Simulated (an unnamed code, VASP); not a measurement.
# Si53BC54 (B_Si) in two plane-wave programs

Wanted: the spread between two codes on one cell, functional and k mesh. Of the first pair: The structure shown is the start of the unnamed-code relaxation below; VASP solves that cell, so the two are compared at the walk's first step.

Calculated with the unnamed code; plane waves, with VASP 6.6.1 beside it; r2SCAN.

## Step 1: Set-up

The cell holds 108 atoms: 53 Si, 54 C and 1 B. Cell: a = 9.236 Å, b = 9.236 Å, c = 15.108 Å, α = 90.0°, β = 90.0°, γ = 120.0°. It derives from SiC (SiC (P6_3mc)). Nearest the centre at fractional (0.667, 0.667, 0.500): B108 at 0.05 Å, C106 at 1.84 Å, C103 at 1.88 Å, C88 at 1.89 Å, C82 at 1.90 Å, Si32 at 3.03 Å, Si47 at 3.03 Å, Si33 at 3.04 Å.

## Step 2: unnamed code: relaxation, r2SCAN

The unnamed code runs on its PAW soft_1 files.

The two programs are compared at the cell with which this relaxation starts, whose forces are those of its first step.

Input file input.yaml:

```yaml
crystal:
  lattice:
    - [3.07866498, 0.0, 0.0]
    - [-1.53933249, 2.66620208, 0.0]
    - [0.0, 0.0, 15.1078644]
  atoms:
    - { symbol: Si, position: [0.33333333, 0.66666667, 0.8329854] }
    - { symbol: Si, position: [0.66666667, 0.33333333, 0.3329854] }
    - { symbol: Si, position: [0.66666667, 0.33333333, 0.66650102] }
    - { symbol: Si, position: [0.33333333, 0.66666667, 0.16650102] }
    - { symbol: Si, position: [0.0, 0.0, 0.49972248] }
    - { symbol: Si, position: [0.0, 0.0, 0.99972248] }
    - { symbol: C, position: [0.0, 0.0, 0.87436694] }
    - { symbol: C, position: [0.0, 0.0, 0.37436694] }
    - { symbol: C, position: [0.33333333, 0.66666667, 0.70799668] }
    - { symbol: C, position: [0.66666667, 0.33333333, 0.20799668] }
    - { symbol: C, position: [0.66666667, 0.33333333, 0.54152848] }
    - { symbol: C, position: [0.33333333, 0.66666667, 0.04152848] }
  supercell: [3, 3, 1]
  defects: [{ substitution: { at: 100, symbol: B } }]
basis:
  ecutwfc: 500
  xc_grid: 2
hamiltonian:
  xc: r2scan
  pseudopotentials: { kind: paw, paw: { folder: soft_1 } }
kpoints:
  mp_grid: { grid: [1, 1, 1], shift: [0.25, 0.25, 0.25] }
magnetization:
  spin_polarized: true
  initial_magnetization: 1
  spin_locking: { lock_magnetization: hard }
scf:
  occupations: { method: fixed }
  max_iter: 100
output:
  forces: true
  charged_corrections:
    epsilon: [7.09, 7.09, 7.35]
    static_epsilon: [10.43, 10.43, 10.95]
relax:
  f_tol: 0.02
  max_steps: 80
  random_displacement: { amplitude: 0.05, seed: 1656 }
checkpoint:
  write: "../q0_M1.relax.run"
  compress: false
  write_wavefunctions: true
  write_every: 100000
```

On the command line:

```sh
$ dft run input.yaml --threads 4 --pin off --max-ram 15073MiB --backend cpu --events-out ev --progress --plain --runs-dir out
```

Numbers of over 12 decimals in the logs are rounded to 6 here.

Output:

```text
Warning: This run holds its total moment fixed (magnetization.spin_locking.lock_magnetization: hard) and mixes its density by anderson or broyden (scf.mixing.algorithm, typed or taken by auto). Slabs with a fixed moment have converged under broyden above another state at the same moment, at the default mixing steps and at smaller ones, and under scf.lower_state_search: standard, light or off a state that such a mixer [...]
Engine: dft, aarch64-unknown-linux-gnu
Pseudopotentials: kind: paw
Pseudopotential: Si, paw, valence charge 4, recommended cutoff 500 eV (meta_gga), soft_1/Si.paw
Pseudopotential: C, paw, valence charge 4, recommended cutoff 500 eV (meta_gga), soft_1/C.paw
Pseudopotential: B, paw, valence charge 3, recommended cutoff 500 eV (meta_gga), soft_1/B.paw
Functional definition: r2SCAN
  parameter k0 = 0.174
  parameter k1 = 0.065
  parameter a1 = 4.9479
  exchange = r2scan_x(k0 = k0, k1 = k1, a1 = a1)
  correlation = r2scan_c
Crystal: 108 atoms, lattice volume = 1116.095 Å³
Basis set: ecut = 500 eV, 28399 PW (Γ), exchange–correlation on 144×144×240 points (8 copies of the dense FFT grid, shifted against one another)
Bands: 324, of which v1, the nominal top of the filled ones, is band 216 counted from 1 (215 counted from 0)
Symmetry: 1 space group operations
k-points: 1
Non-local potential: Si, projectors of the file, l = 0: 2, l = 1: 2, l = 2: 1
Non-local potential: C, projectors of the file, l = 0: 2, l = 1: 2, l = 2: 1
Non-local potential: B, projectors of the file, l = 0: 2, l = 1: 2, l = 2: 1
PAW form: soft (Blöchl's): semilocal exchange-correlation on the pseudo side does not see the compensation charge
PAW frozen core: Si, regenerated for the run's functional (the file was generated under x = pbe(κ = 0.804, μ = 0.219515), c = pbe(β = 0.066725))
PAW frozen core: C, regenerated for the run's functional (the file was generated under x = pbe(κ = 0.804, μ = 0.219515), c = pbe(β = 0.066725))
PAW frozen core: B, regenerated for the run's functional (the file was generated under x = pbe(κ = 0.804, μ = 0.219515), c = pbe(β = 0.066725))
PAW one-centre angular grid: Si, 302 points (default); XC on 160 Gauss nodes
PAW one-centre angular grid: C, 302 points (default); XC on 219 of its mesh's 2255 points in the sphere
PAW one-centre angular grid: B, 302 points (default); XC on 223 of its mesh's 2233 points in the sphere
Initial density: superposition of atomic densities (chi_scale 0.1, normalization cell)
Starting moments: Σ|m| = 1 μB on 108 of 108 sites
Initial wavefunctions: pseudopotential atomic-orbital guess
Functional: x = r2scan, c = r2scan; τ floored in thin density (d = 2e-4 eV/Å³)
SCF iter   1: F=—  HF=-47718.081125 eV  |F-HF|=—  |Δ(HF+E_count)|=         —  Δρ=7.17e-2 (↑7.17e-2 ↓7.10e-2)  dr2=2.81e2  dr2_τ=7.35e0  dr2_m=2.98e-2  M=1.000 μB ∫|m|=1.006 μB  β_m=1.20  ethr=3.10e-3  ⟨swp⟩=5.0  Hψ=2214  notcnv=0  defer=210
preconditioner: auto → Resta (q_TF=auto, 2.328 Å⁻¹)  ε∞=3.8  [insulator: Δε(μ)=0.166 eV  Ē_g=13.692 eV  n_scr=244 (ndim 8)  ℏωp=23.1 eV  f_vac=0.000  ε∞_Penn≈3.8]
spin=Collinear: Resta preconditioning applied to the charge; magnetization (m = ρ↑ − ρ↓) channel mixes plain (no charge-response kernel on spin).
SCF iter   2: F=—  HF=-47662.606384 eV  |F-HF|=—  |Δ(HF+E_count)|=    5.55e1  Δρ=4.16e-2 (↑4.16e-2 ↓4.14e-2)  dr2=9.16e1  dr2_τ=3.84e-1  dr2_m=5.92e-4  M=1.000 μB ∫|m|=1.157 μB  β_m=1.20  ethr=3.10e-3  ⟨swp⟩=3.0  Hψ=1109  notcnv=0  defer=212  κ⁻¹=1.0e0(r=1)
SCF iter   3: F=—  HF=-47645.802560 eV  |F-HF|=—  |Δ(HF+E_count)|=    1.68e1  Δρ=1.57e-2 (↑1.57e-2 ↓1.57e-2)  dr2=7.77e0  dr2_τ=3.48e-2  dr2_m=2.55e-3  M=1.000 μB ∫|m|=1.238 μB  β_m=1.20  ethr=3.10e-3  ⟨swp⟩=3.0  Hψ=889  notcnv=0  defer=212  κ⁻¹=6.1e-2(r=2)
SCF iter   4: F=—  HF=-47646.526504 eV  |F-HF|=—  |Δ(HF+E_count)|=   7.24e-1  Δρ=1.04e-2 (↑1.04e-2 ↓1.04e-2)  dr2=2.75e0  dr2_τ=1.48e-2  dr2_m=2.22e-4  M=1.000 μB ∫|m|=1.205 μB  β_m=1.20  ethr=1.80e-3  ⟨swp⟩=2.5  Hψ=951  notcnv=0  defer=212  κ⁻¹=3.9e-3(r=3)
SCF iter   5: F=—  HF=-47646.984304 eV  |F-HF|=—  |Δ(HF+E_count)|=   4.58e-1  Δρ=1.57e-3 (↑1.35e-3 ↓1.57e-3)  dr2=1.36e-1  dr2_τ=8.75e-4  dr2_m=1.30e-3  M=1.000 μB ∫|m|=1.172 μB  β_m=1.20  ethr=6.39e-4  ⟨swp⟩=3.0  Hψ=878  notcnv=0  defer=212  κ⁻¹=1.1e-4(r=4)
[...]
- { symbol: Si, position: [0.222549, 0.111136, 0.665760] }
    - { symbol: Si, position: [0.110920, 0.222851, 0.166595] }
    - { symbol: Si, position: [-0.00415264, -0.00314324, 0.499620] }
    - { symbol: Si, position: [0.000381415, -0.000313432, 0.999818] }
    - { symbol: C, position: [0.000839057, -0.000774203, 0.874372] }
    - { symbol: C, position: [-0.000734015, 0.00203425, 0.374507] }
    - { symbol: C, position: [0.111581, 0.222060, 0.708072] }
    - { symbol: C, position: [0.221707, 0.112065, 0.208383] }
    - { symbol: C, position: [0.221503, 0.112273, 0.541174] }
    - { symbol: C, position: [0.111337, 0.222200, 0.041574] }
    - { symbol: Si, position: [0.111848, 0.555137, 0.832963] }
    - { symbol: Si, position: [0.221656, 0.445891, 0.333054] }
    - { symbol: Si, position: [0.222865, 0.444505, 0.666375] }
    - { symbol: Si, position: [0.110882, 0.556201, 0.166623] }
    - { symbol: Si, position: [-0.000188263, 0.333881, 0.499660] }
    - { symbol: Si, position: [0.000412659, 0.333121, 0.999749] }
    - { symbol: C, position: [0.000851471, 0.332674, 0.874462] }
    - { symbol: C, position: [-0.000835237, 0.335097, 0.374556] }
    - { symbol: C, position: [0.111618, 0.555398, 0.708125] }
    - { symbol: C, position: [0.221703, 0.445277, 0.208141] }
    - { symbol: C, position: [0.221659, 0.445269, 0.541746] }
    - { symbol: C, position: [0.111354, 0.555613, 0.041591] }
    - { symbol: Si, position: [0.111289, 0.888058, 0.832218] }
    - { symbol: Si, position: [0.221668, 0.779235, 0.333406] }
    - { symbol: Si, position: [0.222600, 0.777513, 0.665925] }
    - { symbol: Si, position: [0.110440, 0.889383, 0.167322] }
    - { symbol: Si, position: [-0.00393063, 0.666824, 0.499743] }
    - { symbol: Si, position: [0.000308619, 0.666503, 0.999824] }
    - { symbol: C, position: [0.000815594, 0.666064, 0.874397] }
    - { symbol: C, position: [-0.0010047, 0.668190, 0.374714] }
    - { symbol: C, position: [0.110291, 0.888118, 0.706915] }
    - { symbol: C, position: [0.221622, 0.778509, 0.208414] }
    - { symbol: C, position: [0.221305, 0.778392, 0.541295] }
    - { symbol: C, position: [0.111079, 0.888767, 0.041908] }
    - { symbol: Si, position: [0.445474, 0.222321, 0.832169] }
    - { symbol: Si, position: [0.554980, 0.112583, 0.333356] }
    - { symbol: Si, position: [0.556078, 0.111100, 0.665914] }
    - { symbol: Si, position: [0.444418, 0.223371, 0.167238] }
    - { symbol: Si, position: [0.332835, 0.000899897, 0.499691] }
    - { symbol: Si, position: [0.333851, -0.0001613, 0.999787] }
    - { symbol: C, position: [0.334201, -0.000692944, 0.873765] }
    - { symbol: C, position: [0.332542, 0.00164916, 0.374541] }
    - { symbol: C, position: [0.445564, 0.223444, 0.706885] }
    - { symbol: C, position: [0.555196, 0.112096, 0.208417] }
    - { symbol: C, position: [0.555385, 0.112543, 0.541299] }
    - { symbol: C, position: [0.444705, 0.222370, 0.041926] }
    - { symbol: Si, position: [0.445427, 0.555047, 0.832674] }
    - { symbol: Si, position: [0.555957, 0.448970, 0.335420] }
[...]
- { symbol: Si, position: [0.777293, 0.556402, 0.167157] }
    - { symbol: Si, position: [0.666737, 0.337510, 0.499694] }
    - { symbol: Si, position: [0.666991, 0.333227, 0.999810] }
[...]
- { symbol: C, position: [0.888480, 0.445384, 0.541866] }
    - { symbol: C, position: [0.777948, 0.555622, 0.041884] }
    - { symbol: Si, position: [0.778559, 0.888164, 0.832706] }
    - { symbol: Si, position: [0.885290, 0.778256, 0.335567] }
    - { symbol: Si, position: [0.886625, 0.775870, 0.663991] }
    - { symbol: Si, position: [0.777447, 0.889276, 0.167164] }
    - { symbol: B, position: [0.670090, 0.663277, 0.498373] }
    - { symbol: Si, position: [0.667078, 0.666470, 0.999884] }
    - { symbol: C, position: [0.667556, 0.666010, 0.874479] }
    - { symbol: C, position: [0.666025, 0.668041, 0.382772] }
    - { symbol: C, position: [0.778285, 0.888617, 0.707905] }
    - { symbol: C, position: [0.887387, 0.778191, 0.209424] }
    - { symbol: C, position: [0.873562, 0.771335, 0.538865] }
    - { symbol: C, position: [0.777922, 0.888812, 0.041866] }
```

Run time: 8 min. Hardware: 4 threads of Arm Neoverse V2, shared host; peak memory 5.3 GiB.

## Step 3: VASP: single point, r2SCAN, start cell, pair 1

The same cell, functional and mesh now go to VASP, with its own data sets.

Lines of VASP's logs that name or quote its potential files are left out.

Input file INCAR:

```
SYSTEM = Si53BC54
PREC = Accurate
ENCUT = 580
EDIFF = 1E-06
NELM = 200
ISMEAR = 0
SIGMA = 0.01
LREAL = Auto
ALGO = Normal
METAGGA = R2SCAN
LASPH = .TRUE.
NBANDS = 291
ISPIN = 2
MAGMOM = 0 0 -0 0 0 0 -0 0 -0 0 0 0 0 0 -0 0 0 0 0 0 -0 0 0 0 0 0 0 0 0 0 0 0 0 0 0 0 0 0 -0 0 0 0 0 0 0 0 0 0 0 0 0 0 0 0.01 0.01 0.01 0 0.01 0 0 0.01 0.01 0 0.02 0 0 0.02 0.01 0.01 0.03 0.01 0.01 0.01 0.01 0 0.03 0 0 0.01 0.01 0.01 0.04 0 0 0.01 0.03 0.01 0.09 0 0.01 0.01 0.01 0 0.02 0 0 0.02 0.01 0 0.02 0 0 0.04 0.02 0.01 0.04 0 0.01
LORBIT = 11
LWAVE = .FALSE.
LCHARG = .FALSE.
ISIF = 2
ISYM = 0
NUPDOWN = 1
GGA_COMPAT = .FALSE.
LMIXTAU = .TRUE.
```

Input file POSCAR:

```
Si53BC54
1.0
    9.2359949282      0.0000000000      0.0000000000
   -4.6179974641      7.9986062370      0.0000000000
    0.0000000000      0.0000000000     15.1078644027
Si C B
53 54 1
Direct
    0.1084882314      0.2258049648      0.8332545001
    0.2277679757      0.1130968288      0.3315360045
[... 2 atom lines left out ...]
    0.0033211191      0.0062338361      0.4999337960
[... 2 atom lines left out ...]
    0.2206004591      0.4488577002      0.3331116077
    0.2282029406      0.4490096016      0.6664995615
[... 1 atom line left out ...]
    0.9981695870      0.3375621852      0.4993695203
[... 5 atom lines left out ...]
    0.0056302370      0.6710209055      0.4986351346
[... 8 atom lines left out ...]
    0.5501371881      0.4394533117      0.3321035896
    0.5497547796      0.4433366133      0.6659350211
[... 1 atom line left out ...]
    0.3377908668      0.3377067104      0.4978082143
[... 2 atom lines left out ...]
    0.5575537905      0.7754402225      0.3353671879
    0.5560563255      0.7745955753      0.6639555885
[... 1 atom line left out ...]
    0.3384971522      0.6719739466      0.4988841440
[... 2 atom lines left out ...]
    0.8885262669      0.1133881295      0.3300430072
    0.8848711259      0.1070120187      0.6643111649
[... 1 atom line left out ...]
    0.6676423260      0.0021111178      0.4966077799
[... 2 atom lines left out ...]
    0.8867717119      0.4408898120      0.3356998623
    0.8944072758      0.4497456048      0.6665489398
[... 1 atom line left out ...]
    0.6650575337      0.3373596499      0.4984955384
[... 2 atom lines left out ...]
    0.8867235622      0.7817088146      0.3334794956
    0.8889125808      0.7730175504      0.6649383217
[... 3 atom lines left out ...]
    0.9967910224      0.0030320282      0.3741867712
[... 2 atom lines left out ...]
    0.2188010418      0.1091068836      0.5442925473
[... 5 atom lines left out ...]
    0.2255828849      0.4505364926      0.5422448721
[... 2 atom lines left out ...]
    0.0050372382      0.6665042436      0.3732926011
    0.1105415862      0.8888711095      0.7112884200
[... 1 atom line left out ...]
    0.2263773484      0.7838774424      0.5412683608
[... 3 atom lines left out ...]
    0.4465271671      0.2264723311      0.7055699413
[... 1 atom line left out ...]
    0.5535889411      0.1152397021      0.5418491179
[... 2 atom lines left out ...]
    0.3366084098      0.3327839777      0.3718851884
    0.4383413587      0.5516933662      0.7074799399
    0.5560351629      0.4394341834      0.2072304805
    0.5524966822      0.4446105852      0.5442221204
[... 2 atom lines left out ...]
    0.3374284693      0.6698341988      0.3767718486
    0.4449288696      0.8944833372      0.7075712169
    0.5501173904      0.7728920285      0.2089499823
    0.5562002526      0.7764871549      0.5446692385
[... 2 atom lines left out ...]
    0.6607418913      0.9971597552      0.3754196390
[... 2 atom lines left out ...]
    0.8926047397      0.1171319068      0.5407499553
[... 2 atom lines left out ...]
    0.6720888714      0.3387373900      0.3743239845
    0.7767483598      0.5603266203      0.7075339515
[... 1 atom line left out ...]
    0.8845273457      0.4396873525      0.5433005474
[... 2 atom lines left out ...]
    0.6666791762      0.6716951480      0.3756023915
    0.7799535048      0.8913611683      0.7109816261
    0.8906606401      0.7766955662      0.2050597568
    0.8845232094      0.7748016112      0.5392099626
[... 1 atom line left out ...]
    0.6653271932      0.6618616848      0.4977077368
```

Input file KPOINTS:

```
Points of the shifted mesh
1
Reciprocal
 0.2500000000  0.2500000000  0.2500000000 1
```

Potentials, in the order of the species: Si, C and B (PBE family, release 64).

On the command line:

```sh
$ export OMP_NUM_THREADS=3
$ mpirun -np 1 vasp_std
```

Output:

```text
[banner, memory and clock lines left out]
running    1 mpi-ranks, on    1 nodes
[...]
Offloading initialized ...    1 GPUs detected
[...]
|                                                                             |
|               ----> ADVICE to this user running VASP <----                  |
|                                                                             |
|     You enforced a specific xc type in the INCAR file but a different       |
|     [... a line on the potential file left out ...]
|     I HOPE YOU KNOW WHAT YOU ARE DOING!                                     |
|                                                                             |

 LDA part: xc-table for (None), standard interpolation
 POSCAR, INCAR and KPOINTS ok, starting setup
[...]
entering main loop
       N       E                     dE             d eps       ncg     rms          rms(c)
DAV:   1     0.122301133095E+04    0.12230E+04   -0.21714E+05  1164   0.151E+03
DAV:   2    -0.103473501916E+04   -0.22577E+04   -0.21322E+04  1426   0.257E+02
DAV:   3    -0.119524217616E+04   -0.16051E+03   -0.15872E+03  1432   0.638E+01
DAV:   4    -0.119894605591E+04   -0.37039E+01   -0.36869E+01  1416   0.105E+01
[...]
DAV:   9    -0.103998872909E+04   -0.28020E-01   -0.33908E-01  1384   0.128E+00    0.107E+00
DAV:  10    -0.103999773080E+04   -0.90017E-02   -0.87400E-02  1432   0.481E-01    0.682E-01
DAV:  11    -0.103999892889E+04   -0.11981E-02   -0.14376E-02  1440   0.260E-01    0.372E-01
   1 F= -.10400004E+04 E0= -.10400004E+04  d E =-.228777E-18  mag=     0.9988
```

From OUTCAR (step 3):

```text
  FREE ENERGIE OF THE ION-ELECTRON SYSTEM (eV)
  ---------------------------------------------------
  free  energy   TOTEN  =     -1040.0004453418 eV

  energy  without entropy=    -1040.0004453418  energy(sigma->0) =    -1040.00044534

 magnetization (x)
# of ion       s       p       d       tot
------------------------------------------
    1       -0.000  -0.001   0.000  -0.001
    2       -0.000   0.001   0.000   0.001
    3       -0.001  -0.001   0.000  -0.002
    4       -0.000   0.000   0.000   0.000
    5       -0.001   0.000   0.000  -0.000
    6       -0.000   0.000   0.000  -0.000
    7       -0.000  -0.000   0.000  -0.001
    8       -0.000   0.000   0.000  -0.000
    9       -0.001  -0.001   0.000  -0.001
   10       -0.000   0.000   0.000   0.000
   11       -0.000   0.002   0.000   0.002
   12       -0.000   0.000   0.000  -0.000
   13       -0.000  -0.001   0.000  -0.001
[...]
--------------------------------------------------
tot          0.013   0.587   0.000   0.600
```

The run ends at a pressure of -0.83 GPa, with forces up to 2.7 eV/Å.

## Step 4: Comparison

Known differences besides the potentials themselves: VASP starts from the moments at which the unnamed code ended; VASP keeps PBE cores, the unnamed code makes them for the functional; fixed occupations in the unnamed code, narrow Gaussian smearing in VASP; the cutoff is 500 eV in the unnamed code and 580 eV in VASP (PREC = Accurate, projectors in real space). Total energies have different zeros and are not compared.

Forces on 8 of the 108 atoms, those with the largest forces and the largest differences (eV/Å; atoms numbered as in POSCAR):

```tsv
atom	unnamed code x, y, z	VASP x, y, z
Si9	-1.547, -1.493, -0.212	-1.543, -1.484, -0.207
Si13	-0.776, -0.751, 1.634	-0.769, -0.748, 1.623
Si26	0.996, 1.942, 0.000	0.993, 1.934, -0.001
C68	0.361, -0.375, -2.350	0.358, -0.374, -2.340
C82	0.249, 1.857, -1.936	0.248, 1.849, -1.926
C88	0.772, 0.334, -2.188	0.760, 0.339, -2.175
C99	-1.441, 0.368, 1.484	-1.439, 0.368, 1.483
C103	0.797, -1.626, 1.622	0.793, -1.620, 1.611
```

The forces differ by 4.3 meV/Å r.m.s., which is 0.5 % of the r.m.s. force of 0.867 eV/Å (both taken over all components). VASP's last cycles still show a density residual of 4e-02, so its state may not be settled. Moments aren't recorded for both runs of this pair, so they may hold unlike magnetic states.

## Step 5: unnamed code: relaxation, r2SCAN

This run makes the geometry at which the two programs are then compared.

The structure compared here is the end of the unnamed-code relaxation.

This is the run of step 2 again, met here at its other cell.

[end of part 1 of 2]

[Lines on the potential files, build, host, timing and source positions are cut from VASP's logs without a mark.]

[Logs are printed without paths, hosts, clocks, repeated set-up lines and the standing remarks that a program may print on its own settings, such as how far it seeks lower states.]

[Hosts, paths, dates, database ids (printed as entryN), source tags and the programs' standing remarks are cut or masked in the printed files.]

[VASP runs that did not converge can be left out without a line of their own.]
